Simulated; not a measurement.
The cell is H5PbCN2Br3 (Pmm2) from a database of computed structures; cell and atoms were relaxed with r2SCAN+rVV10. It is orthorhombic, Pmm2 (No. 25); a = 6.011 Å, b = 6.117 Å, c = 5.902 Å in the conventional setting, 18.09 Å³ an atom. H is surrounded by 1 N at 1.01 Å and 1 Br at 2.67 Å; H is surrounded by 1 C at 1.08 Å; H is surrounded by 1 N at 1.01 Å and 1 Br at 2.57 Å; Pb is surrounded by 6 Br at 2.95–3.06 Å; C is surrounded by 1 H at 1.08 Å and 2 N at 1.30 Å; Br is surrounded by 2 Pb at 3.06 Å; Br is surrounded by 2 Pb at 2.95 Å; Br is surrounded by 4 H at 2.57–2.67 Å and 2 Pb at 3.01 Å (further sites aren't listed).

```cif
data_structure
_symmetry_space_group_name_H-M 'Pmm2'
_symmetry_Int_Tables_number 25
_cell_length_a 6.0114
_cell_length_b 6.1175
_cell_length_c 5.9023
_cell_angle_alpha 90.000
_cell_angle_beta 90.000
_cell_angle_gamma 90.000
_cell_volume 217.05
loop_
_atom_site_label
_atom_site_type_symbol
_atom_site_symmetry_multiplicity
_atom_site_Wyckoff_symbol
_atom_site_fract_x
_atom_site_fract_y
_atom_site_fract_z
_atom_site_occupancy
H1 H 2 h 0.50000 0.70699 0.25909 1
H2 H 1 d 0.50000 0.50000 0.71529 1
H3 H 2 h 0.50000 0.17628 0.52774 1
Pb1 Pb 1 a 0.00000 0.00000 0.95055 1
C1 C 1 d 0.50000 0.50000 0.53155 1
Br1 Br 1 b 0.00000 0.50000 0.96413 1
Br2 Br 1 a 0.00000 0.00000 0.45064 1
Br3 Br 1 c 0.50000 0.00000 0.92353 1
N1 N 2 h 0.50000 0.31123 0.42959 1
```

4 runs of the program on this cell differ in the functional (and in the settings that go with it). Levels are in eV from each run's valence top; v1 is the last filled band, c1 the first empty one.

Run A, mean stress +2.0 GPa (compression positive):
```
point     v2     v1    c1    c2
    Γ  -1.33  -1.25  3.13  3.70
    X  -1.27  -1.16  2.56  3.07
    S  -1.33  -0.70  2.18  2.29
    Y  -1.26  -1.08  2.70  3.10
    Z  -1.47  -0.93  2.74  3.24
    U  -1.28  -0.58  2.07  2.30
```

Run B, mean stress +0.7 GPa (compression positive):
```
point     v2     v1    c1    c2
    Γ  -1.75  -1.68  4.16  4.53
    X  -1.70  -1.57  3.23  4.11
    S  -1.75  -0.83  2.83  2.93
    Y  -1.67  -1.29  3.38  4.16
    Z  -1.90  -1.11  3.42  4.30
    U  -1.72  -0.67  2.71  2.96
```

Run C, mean stress +0.5 GPa (compression positive):
```
point     v2     v1    c1    c2
    Γ  -1.45  -1.38  3.53  4.15
    X  -1.40  -1.27  2.94  3.48
    S  -1.46  -0.75  2.56  2.65
    Y  -1.36  -1.16  3.08  3.51
    Z  -1.61  -1.00  3.13  3.65
    U  -1.39  -0.61  2.44  2.68
```

Run D, mean stress +0.7 GPa (compression positive):
```
point     v2     v1    c1    c2
    Γ  -1.82  -1.76  4.87  5.20
    X  -1.78  -1.64  3.88  4.82
    S  -1.82  -0.85  3.47  3.57
    Y  -1.74  -1.33  4.02  4.86
    Z  -1.97  -1.15  4.06  5.01
    U  -1.79  -0.69  3.35  3.60
```

**Question.** Match the runs to PBE, r2SCAN, HSE06, PBE0.

**Answer.** A is PBE, B is HSE06, C is r2SCAN, D is PBE0. In order of the gap: PBE 1.68, r2SCAN 2.05, HSE06 2.31, PBE0 2.94 eV.

Spin-unpolarised throughout; all numbers are computed.

Spin-orbit coupling is left out; in compounds of Pb, Bi, Tl or Hg it can lower a gap by up to about 1 eV, split its edges or invert the bands.

The program warns that its thresholds are loose for a hybrid's stress.

The meshes of the hybrids are coarse, so their gaps aren't converged to the digits shown.

Run times: 6 timed runs behind this (inputs of 12 atoms) took 27 s to 1.8 min of wall time each (median 51 s), on one NVIDIA H100 GPU, with 2 threads of AMD EPYC 7R13 (Zen 3). For example: r2SCAN single point, 27 s; PBE band structure, 38 s; r2SCAN+rVV10 relaxation, 63 s; PBE0 single point, 79 s; HSE06 single point, 1.8 min. Each time covers all that its run computed. The hosts were shared with other jobs. The program was a development build.
